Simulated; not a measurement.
# HCN (P1): convergence with ecutrho ratio

Aim: find how far ecutrho ratio must go before the results for HCN settle, at r2SCAN. This setting moves, with any that are tied to it; all else stays.

Program: an electronic-structure code. These are calculated values, not measurements. Logs are shortened: lines on timing, memory, paths and dates and some standing lists are left out, and cuts for length are marked.

## 1. The cell of the first run

The typed cell holds 3 atoms: a = 3.923 Å, b = 3.923 Å, c = 3.923 Å, α = 107.64°, β = 107.64°, γ = 113.20°.

The cell comes from a database or a generator and needn't be the stable form of this composition.

The cell isn't the ideal one: atoms moved at random, drawn with an rms of 0.05 Å.

## 2. With ecutrho ratio 4

input.yaml reads:

```yaml
crystal:
  lattice:
    - [-2.316058, 2.316058, 2.159901]
    - [2.316058, -2.316058, 2.159901]
    - [2.316058, 2.316058, -2.159901]
  atoms:
    - { symbol: "N", position: [0.275325, 0.280614, -0.001836] }
    - { symbol: C, position: [0.003174, 0.000852, -0.002533] }
    - { symbol: H, position: [0.755122, 0.762592, 0.015789] }
hamiltonian:
  xc: r2scan
  pseudopotentials: { kind: paw }
kpoints:
  mp_grid: { grid: [6, 6, 6] }
scf:
  occupations: { method: gaussian, width: 0.05 }
output:
  forces: true
  stress: true
  eigenvalues: true
basis:
  ecutrho_ratio: 4
```

Potentials or basis: built-in PAW.

On the command line:

```bash
$ dft run input.yaml --threads 2 --pin off --max-ram 5632MiB --backend cpu --events-out ev --progress --plain --runs-dir out
```

Run time: 4.7 s. Hardware: 2 threads of Arm Neoverse V2, shared host; peak memory 0.47 GiB.

Results:

```yaml
Free_energy: -651.3376 eV
Pressure: -6.8 GPa
Largest_force: 4.545 eV/Å
Band_gap_on_the_k_mesh: 6.64 eV, indirect (least direct gap 7.03 eV)
```

## 3. With ecutrho ratio 5

input.yaml: that of step 2 with these lines changed.

```diff
@@ -21,2 +21,2 @@
 basis:
-  ecutrho_ratio: 4
+  ecutrho_ratio: 5
```

Potentials or basis: built-in PAW.

On the command line:

```bash
$ dft run input.yaml --threads 2 --pin off --max-ram 5632MiB --backend cpu --events-out ev --progress --plain --runs-dir out
```

It took 4.8 s on 2 threads of Arm Neoverse V2, shared host; peak memory 0.51 GiB.

Results:

| Property | Result |
| --- | --- |
| Free energy | -651.3376 eV |
| Pressure | -6.8 GPa |
| Largest force | 4.545 eV/Å |
| Band gap on the k mesh | 6.64 eV, indirect (least direct gap 7.03 eV) |

## 4. With ecutrho ratio 6

input.yaml: that of step 3 with these lines changed.

```diff
@@ -21,2 +21,2 @@
 basis:
-  ecutrho_ratio: 5
+  ecutrho_ratio: 6
```

On the command line:

```bash
$ dft run input.yaml --threads 2 --pin off --max-ram 5632MiB --backend cpu --events-out ev --progress --plain --runs-dir out
```

Run time: 5.5 s. Hardware: 2 threads of Arm Neoverse V2, shared host; peak memory 0.57 GiB.

Results:

| Quantity | Value |
| --- | --- |
| Free energy | -651.3376 eV |
| Pressure | -6.8 GPa |
| Largest force | 4.545 eV/Å |
| Band gap on the k mesh | 6.64 eV, indirect (least direct gap 7.03 eV) |

## 5. With ecutrho ratio 8

input.yaml: that of step 4 with these lines changed.

```diff
@@ -21,2 +21,2 @@
 basis:
-  ecutrho_ratio: 6
+  ecutrho_ratio: 8
```

On the command line:

```bash
$ dft run input.yaml --threads 2 --pin off --max-ram 5632MiB --backend cpu --events-out ev --progress --plain --runs-dir out
```

Wall time 6.9 s (2 threads of Arm Neoverse V2, shared host); peak memory 0.78 GiB.

It converged, with:

| Property | Result |
| --- | --- |
| Free energy | -651.3376 eV |
| Pressure | -6.8 GPa |
| Largest force | 4.545 eV/Å |
| Band gap on the k mesh | 6.64 eV, indirect (least direct gap 7.03 eV) |

## 6. With ecutrho ratio 10

input.yaml: that of step 5 with these lines changed.

```diff
@@ -21,2 +21,2 @@
 basis:
-  ecutrho_ratio: 8
+  ecutrho_ratio: 10
```

Potentials or basis: built-in PAW.

On the command line:

```bash
$ dft run input.yaml --threads 2 --pin off --max-ram 5632MiB --backend cpu --events-out ev --progress --plain --runs-dir out
```

Run time: 7.5 s. Hardware: 2 threads of Arm Neoverse V2, shared host; peak memory 0.88 GiB.

The run converged. Its results:

```
Free energy            : -651.3376 eV
Pressure               : -6.8 GPa
Largest force          : 4.545 eV/Å
Band gap on the k mesh : 6.64 eV, indirect (least direct gap 7.03 eV)
```

## 7. With ecutrho ratio 12

input.yaml: that of step 6 with these lines changed.

```diff
@@ -21,2 +21,2 @@
 basis:
-  ecutrho_ratio: 10
+  ecutrho_ratio: 12
```

Potentials or basis: built-in PAW.

On the command line:

```bash
$ dft run input.yaml --threads 2 --pin off --max-ram 5632MiB --backend cpu --events-out ev --progress --plain --runs-dir out
```

The log of the run:

```text
Warning: RAYON_NUM_THREADS=2 ignored (pool sized by the plan → 2); use --threads N
Engine: dft, aarch64-unknown-linux-gnu
Pseudopotentials: kind: paw
Pseudopotential: N, paw, valence charge 5, recommended cutoff 500 eV (meta_gga), N.paw
Pseudopotential: C, paw, valence charge 4, recommended cutoff 500 eV (meta_gga), C.paw
Pseudopotential: H, paw, valence charge 1, recommended cutoff 500 eV (meta_gga), H.paw
Functional definition: r2SCAN
  parameter k0 = 0.174
  parameter k1 = 0.065
  parameter a1 = 4.9479
  exchange = r2scan_x(k0 = k0, k1 = k1, a1 = a1)
  correlation = r2scan_c
Crystal: 3 atoms, lattice volume = 46.344 Å³
Basis set: ecut = 500 eV, 1163 PW (Γ), exchange–correlation on 200×200×200 points (64 copies of the dense FFT grid, shifted against one another)
Bands: 9, of which v1, the nominal top of the filled ones, is band 5 counted from 1 (4 counted from 0)
Symmetry: 1 space group operations
Space group: P1 (ITA 1), of the structure as read, at distance tolerance 3.6e-5 Å
k-points: 112 of 216 (time reversal used)
Non-local potential: N, projectors of the file, l = 0: 2, l = 1: 2, l = 2: 1
Non-local potential: C, projectors of the file, l = 0: 2, l = 1: 2, l = 2: 1
Non-local potential: H, projectors of the file, l = 0: 2, l = 1: 1
PAW form: soft (Blöchl's): semilocal exchange-correlation on the pseudo side does not see the compensation charge
PAW frozen core: N, regenerated for the run's functional (the file was generated under x = pbe(κ = 0.804, μ = 0.2195149727645171), c = pbe(β = 0.06672455060314922))
PAW frozen core: C, regenerated for the run's functional (the file was generated under x = pbe(κ = 0.804, μ = 0.2195149727645171), c = pbe(β = 0.06672455060314922))
PAW one-centre angular grid: N, 302 points (default); XC on 160 Gauss nodes
PAW one-centre angular grid: C, 302 points (default); XC on 239 of its mesh's 2573 points in the sphere
PAW one-centre angular grid: H, 302 points (default); XC on 160 Gauss nodes
Initial density: superposition of atomic densities (neutral atoms: chi_scale 0, normalization atom), corrected by the library's trained network
Initial wavefunctions: pseudopotential atomic-orbital guess
Functional: x = r2scan, c = r2scan; τ floored in thin density (d = 2e-4 eV/Å³)
SCF iter   1: F=—  HF=-651.360088 eV  |F-HF|=—  |Δ(HF+E_count)|=         —  Δρ=7.34e-3  dr2=2.47e-2  dr2_τ=3.10e-1  ethr=1.77e-3  ⟨swp⟩=6.0  Hψ=6714  notcnv=0
preconditioner: auto → none  [insulator: Δε(μ)=6.621 eV  Ē_g=14.684 eV  σ=0.050 eV  W_gap=1.00  n_scr=12 (ndim 8)  ℏωp=17.2 eV  f_vac=0.163  D(μ)=0.00/eV (n_scr^D=0)  ε∞_Penn≈2.4]
SCF iter   2: F=—  HF=-651.341187 eV  |F-HF|=—  |Δ(HF+E_count)|=   1.89e-2  Δρ=5.94e-3  dr2=1.38e-2  dr2_τ=2.44e-3  ethr=2.47e-4  ⟨swp⟩=2.8  Hψ=2998  notcnv=0
SCF iter   3: F=—  HF=-651.338315 eV  |F-HF|=—  |Δ(HF+E_count)|=   2.87e-3  Δρ=2.33e-3  dr2=1.78e-3  dr2_τ=2.21e-4  ethr=1.38e-4  ⟨swp⟩=2.2  Hψ=1828  notcnv=0
SCF iter   4: F=—  HF=-651.337659 eV  |F-HF|=—  |Δ(HF+E_count)|=   6.56e-4  Δρ=4.97e-4  dr2=4.65e-5  dr2_τ=6.20e-6  ethr=1.78e-5  ⟨swp⟩=2.4  Hψ=1480  notcnv=0
SCF iter   5: F=—  HF=-651.337638 eV  |F-HF|=—  |Δ(HF+E_count)|=   2.08e-5  Δρ=1.44e-4  dr2=5.36e-6  dr2_τ=4.46e-7  ethr=4.65e-7  ⟨swp⟩=2.3  Hψ=1569  notcnv=0
SCF iter   6: F=-651.337638 eV  HF=-651.337638 eV  |F-HF|=5.21e-8  |Δ(HF+E_count)|=   3.92e-7  Δρ=1.70e-5  dr2=7.34e-8  dr2_τ=7.71e-9  ethr=1.00e-9  ⟨swp⟩=5.0  Hψ=6219  notcnv=0
SCF 1 converged in 6 iterations: F = -651.337638 eV  dr2 = 7.34e-8
SCF converged after 6 iterations
Free energy (F): -651.337638 eV
Harris-Foulkes:  -651.337638 eV  (|F-HF|=5.21e-8)
Internal energy: -651.337638 eV  (E = F + TS)
E sigma→0 (E₀):  -651.337638 eV
Fermi energy:    -0.786171 eV
--- Per-component energies (eV) ---
  E_band       = -90.222168
  E_kinetic    = 223.693437
  E_local      = -574.692038  (includes V_loc(G=0)·N_el)
  E_nonlocal   = 75.818634
  E_hartree    = 179.107427
  E_xc         = -111.081996
  E_vxc        = -157.121727  (∫ρ·V_xc dr)
  E_paw        = -229.723485  (= ΣΔE_a)
  E_vpaw       = -26.332009  (= ΣTr[D̂ρ^β])
  E_aug_tail   = -0.000000  (compensation charges beyond the density's cutoff)
  E_vtau       = 10.198556  (kinetic-family band-sum trace: ∫τ·v_τ [+ j·A + Jᵃ·Aᵃ] dr)
  E_ewald      = -214.405278
  E_core_change = -0.054338  (= ΣΔE_core)
  E_smearing   = -0.000000  (= −TS)
  E_closure    = -0.000000  (closes the sum)
  Σ components = -651.337638   (vs F -651.337638, Δ=0.00e0)
--- Forces (eV/Å), atoms counted from 1 ---
  atom   1  N     -0.17166189     0.06166832    -4.54113185
  atom   2  C      0.35505365    -0.03004255     4.30848117
  atom   3  H     -0.18338906    -0.03163148     0.23295315
  max |Σ_I F_I| component: 3.02e-4 eV/Å
--- Stress (GPa, compression-positive) ---
       -0.423506      -0.003720      -0.276808
       -0.003720      -0.376794       0.252757
       -0.276820       0.252754     -19.640565
  P = ⅓ Tr σ = -6.8136 GPa (-68.136 kbar)
--- Band table (eV; the first three rows and the last of 112) ---
  k-point 0: bands = ["-19.5647", "-10.4562", "-6.1597", "-4.1838", "-4.1823", "3.5620", "3.5926", "5.5043", "10.1883"]
  k-point 1: bands = ["-19.5378", "-10.4546", "-6.1990", "-4.4704", "-4.1637", "3.4688", "3.8270", "5.9418", "9.8696"]
  k-point 2: bands = ["-19.4835", "-10.4425", "-6.2369", "-5.0740", "-4.1261", "3.2660", "4.3855", "7.0972", "9.4389"]
  k-point 111: bands = ["-19.3715", "-10.4647", "-6.2953", "-5.0640", "-5.0620", "4.6758", "4.7056", "7.1713", "7.5438"]
```

Wall time 8.2 s (2 threads of Arm Neoverse V2, shared host); peak memory 0.94 GiB.

What came out:

- Free energy: -651.3376 eV
- Pressure: -6.8 GPa
- Largest force: 4.545 eV/Å
- Band gap on the k mesh: 6.64 eV, indirect (least direct gap 7.03 eV)

## 8. Result

| ecutrho ratio | energy less the tightest run, at zero smearing (meV/atom) | SCF cycles | CPU time (s) | peak memory (GiB) |
| --- | --- | --- | --- | --- |
| 4 | 0.00 | 6 | 9.1 | 0.47 |
| 5 | 0.00 | 6 | 9.5 | 0.51 |
| 6 | 0.00 | 6 | 11 | 0.57 |
| 8 | 0.00 | 6 | 14 | 0.78 |
| 10 | 0.00 | 6 | 15 | 0.88 |
| 12 | 0.00 | 6 | 16 | 0.94 |

Against the tightest run, the energy stays within 1 meV/atom from 4 on. The tightest run that finished is the yardstick and may itself not be fully converged.

Caveats: the PAW data sets come from PBE, with cores solved anew for the run's functional, which leaves a small shift of forces and pressure.
